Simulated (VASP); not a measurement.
Ba2CuHgO4, 8 atoms in the cell. The typed cell holds 8 atoms: a = 3.934 Å, b = 3.934 Å, c = 9.828 Å, α = 90.00°, β = 90.00°, γ = 90.00°. The cell comes from a database or a generator and needn't be the stable form of this composition. The cell isn't the ideal one: atoms moved at random, drawn with an rms of 0.05 Å.

* Program: VASP 6.6.1
* Task: single point
* Functional: PBE
* Potentials or basis: VASP PAW PBE potentials, release 64 (Hg, Ba_sv, Cu, O)
* Cutoff: 520 eV
* k mesh: 7 × 7 × 3
* Occupations: fermi-dirac, width 0.05 eV
* Spin: no spin polarisation
* Further INCAR settings: ALGO = Normal; EDIFF = 1e-07; NBANDS = 44

Potentials or basis: VASP PAW PBE potentials, release 64 (Hg, Ba_sv, Cu, O).

The run is started by

```console
$ cat potpaw_PBE.64/Hg/POTCAR potpaw_PBE.64/Ba_sv/POTCAR potpaw_PBE.64/Cu/POTCAR potpaw_PBE.64/O/POTCAR > POTCAR
$ mpirun -np 1 vasp_std > vasp.out
```

Hardware: 1 thread of Intel(R) Xeon(R) 6975P-C (Granite Rapids), with other jobs on the host.

Task: How long does it take, and how much memory?

Result: Run time: 5.9 min on 1 thread of Intel(R) Xeon(R) 6975P-C (Granite Rapids), on a shared host, peak memory 0.59 GiB. Counts: scf iterations 20, k points 74.
